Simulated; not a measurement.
The system is TiTeSe.

```
Te Se Ti
1.0
     3.68513    0.00000    0.00000
    -1.84256    3.19141    0.00000
     0.00000    0.00000    6.63475
Te Se Ti
1 1 1
Direct
  0.66667 0.33333 0.25167
  0.33333 0.66667 0.76962
  0.00000 0.00000 0.97872
```

The cell comes from a database or a generator and needn't be the stable form of this composition.

| Property | Result |
| --- | --- |
| Program | unnamed code |
| Task | relaxation of cell and atoms |
| Functional | LDA |
| Potentials or basis | built-in PAW |
| Cutoff | 420 eV (not typed: the program's choice for these potentials) |
| k mesh | 8 × 8 × 4 |
| Occupations | fermi-dirac, width 0.05 eV |
| Spin | no spin polarisation |

At the start: volume 26.01 Å³/atom.

**Question.** Where does the relaxation end?

**Answer.** It ends after 8 steps and the volume is 22.42 Å³/atom (-13.8 %); space group P3m1 (No. 156, to 0.05 Å).

The path:
| step | energy change (eV) | largest force (eV/Å) | volume (Å³) |
| --- | --- | --- | --- |
| 1 | 0.0000 | 0.3178 | 78.03 |
| 2 | -0.1259 | 0.1801 | 68.43 |
| 3 | -0.1390 | 0.1647 | 67.07 |
| 4 | -0.1424 | 0.0460 | 67.51 |
| 5 | -0.1426 | 0.0103 | 67.16 |
| 6 | -0.1426 | 0.0154 | 67.29 |
| 7 | -0.1426 | 0.0004 | 67.26 |
| 8 | -0.1408 | 0.0005 | 67.26 |

Final structure:
```
CELL_PARAMETERS angstrom
3.54276 0.00000 0.00000
-1.77138 3.06812 0.00000
0.00000 0.00000 6.18749
ATOMIC_POSITIONS crystal
Te 0.66667 0.33333 0.27385
Se 0.33333 0.66667 0.74767
Ti 0.00000 0.00000 0.97848
```

Caveat: the plane-wave basis is chosen anew once the cell has moved, so the energies of steps on either side of that aren't comparable; the PAW data sets come from PBE, with cores solved anew for the run's functional, which leaves a small shift of forces and pressure.

Cost: the LDA cell relaxation behind this (3 atoms in its input) took 1.7 min (wall time) on 2 threads of Intel Xeon at 2.5 GHz (Skylake/Cascade Lake), with a peak memory of 0.41 GiB. The command was `dft run input.yaml --threads 2 --pin off --max-ram 5632MiB --backend cpu --events-out ev --progress --plain --runs-dir out`. The host was shared with other jobs. The program was a development build.
